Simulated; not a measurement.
## HfGeS: do energies and stresses tell the same story?

Computed with DFT PBEsol, scalar-relativistic, plane waves, PAW.

Settings: cutoff 420 eV, Γ-centred mesh 10×10×6 on the computed 6-atom cell, Gaussian smearing of 0.10 eV; no spin polarisation.

Relaxed cell: P4/nmm, a = 3.585 Å, b = 3.585 Å, c = 7.899 Å, α = 90.00°, β = 90.00°, γ = 90.00°, 6 atoms in the primitive cell. Whether it is the stable form of this composition wasn't checked.

Energies at zero smearing and pressures from the stress tensor, at volumes with shape and atoms relaxed:
```
V (Å³/atom) E − E(first) (meV/atom) P (GPa)
     15.903                     0.00     9.67
     16.410                   -22.12     4.44
     16.918                   -28.94     0.00
     17.425                   -22.79    -3.77
     17.933                    -5.60    -6.99
```

Check P = −dE/dV between neighbouring volumes, and get the bulk modulus from the pressures alone.

With 1 eV/Å³ = 160.2 GPa:
```
middle V (Å³/atom)  −ΔE/ΔV (GPa) mean P (GPa)
            16.157         6.982         7.059
            16.664         2.155         2.223
            17.172        -1.941        -1.885
            17.679        -5.429        -5.380
```

The two differ by 0.08 GPa at most. The mean of two end pressures misses the average over a step by about ΔV² P″/12, up to 0.07 GPa here; with that taken off 0.01 GPa remains. Around V = 16.918 Å³/atom, the two neighbours give B = −V ΔP/ΔV = 16.918 × 8.22 / 1.015 = 137.0 GPa, against B0 = 136.3 GPa from the Birch–Murnaghan fit of the energies.

Spin–orbit coupling is left out, which can shift energies with elements as heavy as these.

Wall-clock times with 6 atoms in the input, where recorded: PBEsol fixed-volume relaxation (7 runs), 87 s to 2 min each on one thread of Arm Neoverse V2; PBEsol single point, 1.9 min on one thread of Arm Neoverse V2; PBEsol cell relaxation, 4.5 min on one thread of Arm Neoverse V1. Launch command: `dft run input.yaml --threads 1 --pin off --max-ram 2560MiB --backend cpu --events-out ev --progress --plain --runs-dir out`. Each time covers all that its run computed. The hosts were shared with other jobs. The program was a development build.
